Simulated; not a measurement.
**A series in space group R-3m**

All 4 crystals share space group R-3m (No. 166) and the same kinds of sites, 4 atoms in the primitive cell. They are database entries and needn't be the stable phases. The set is a selection: crystals with an unstable lattice, a very soft shear in a metal or doubtful stress slopes were left out. Cells are relaxed by PAW under the functional.

Quantity: elastic moduli (Hill averages, relaxed ions; θ_D from sound speeds over directions). Level: PBEsol, all-electron LAPW, scalar-relativistic.

| crystal | cell (conventional) | k mesh | smearing (eV) |
| --- | --- | --- | --- |
| Ba₂NCl | a = 4.048, c = 22.625 Å | 6×6×6 | none |
| NaCoO₂ | a = 2.890, c = 15.366 Å | 8×8×8 | none |
| ScCuO₂ | a = 3.202, c = 16.933 Å | 8×8×8 | none |
| CuRhO₂ | a = 3.071, c = 16.916 Å | 8×8×8 | none |

Problem. Rank them by C33, lowest first.
A. ScCuO₂
B. Ba₂NCl
C. CuRhO₂
D. NaCoO₂

Solution. B (82.6 GPa), D (227 GPa), A (394 GPa), C (420 GPa).

All values:

```tsv
crystal	B (GPa)	G (GPa)	C11 (GPa)	C33 (GPa)	C44 (GPa)	ν	θ_D (K)
Ba₂NCl	45.7	20.1	70.0	82.6	23.4	0.308	220
NaCoO₂	151	93.0	334	227	75.6	0.245	663
ScCuO₂	149	47.3	218	394	19.8	0.356	443
CuRhO₂	187	46.8	235	420	27.6	0.384	374
```

Cost: 4 timed runs behind this (PBEsol elastic-constant; inputs of 4 atoms) took 10 to 25 min of wall time each, on 2 threads of Arm Neoverse V1 or Intel Xeon Platinum 8488C (Sapphire Rapids). The hosts were shared, so the times are rough. The program was a development build.
